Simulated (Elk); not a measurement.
# KCl (Sylvite) under changes of volume

One of the cells (31.151 Å³/atom); the others are scaled copies at fixed shape and fractional positions:

```xyz
2
Lattice="0.0000 3.1465 3.1465 3.1465 0.0000 3.1465 3.1465 3.1465 0.0000" Properties=species:S:1:pos:R:3 pbc="T T T"
K     0.0000    0.0000    0.0000
Cl    3.1465    3.1465    3.1465
```

* Program: Elk 11.2.3 (patched build)
* Functional: LDA
* Potentials or basis: APW+lo converged
* rgkmax: 10
* k mesh: 7 × 7 × 7
* Occupations: fermi-dirac, width 0.05 eV
* Spin: no spin polarisation

| volume (Å³/atom) | energy over the lowest point (meV/atom) | gap on the mesh (eV) |
| --- | --- | --- |
| 29.282 | 0.00 | 4.95 |
| 29.905 | 4.41 | 4.88 |
| 30.528 | 10.24 | 4.81 |
| 31.151 | ? | ? |
| 31.774 | 25.42 | 4.68 |
| 32.397 | 34.47 | 4.62 |
| 33.020 | 44.33 | 4.56 |

Question: What does the run at 31.151 Å³/atom give?

Answer: Energy over the lowest point 17.29 meV/atom; gap on the mesh 4.74 eV.

Worked out: A Birch-Murnaghan fit of order 3 (a polynomial in V^(-2/3)) to the other rows has no minimum within the range. It gives 17.29 meV/atom at 31.151 Å³/atom, against the run's 17.29. A straight line through the other rows of the gap, of slope -3.25 eV per unit of ln V (its deformation potential), gives 4.75 eV, against the run's 4.74.

Energies are extrapolated to zero smearing.

Caveats: an odd mesh through Γ misses points on the zone boundary, where band edges often lie (some runs).

Cost: 7 timed runs behind this (LDA equation of state; inputs of 2 atoms) needed 36 to 42 s of wall time each (median 38 s), on 2 threads of Arm Neoverse V2. Launch command: `OMP_NUM_THREADS=2 elk`. The hosts were shared, so the times are rough.
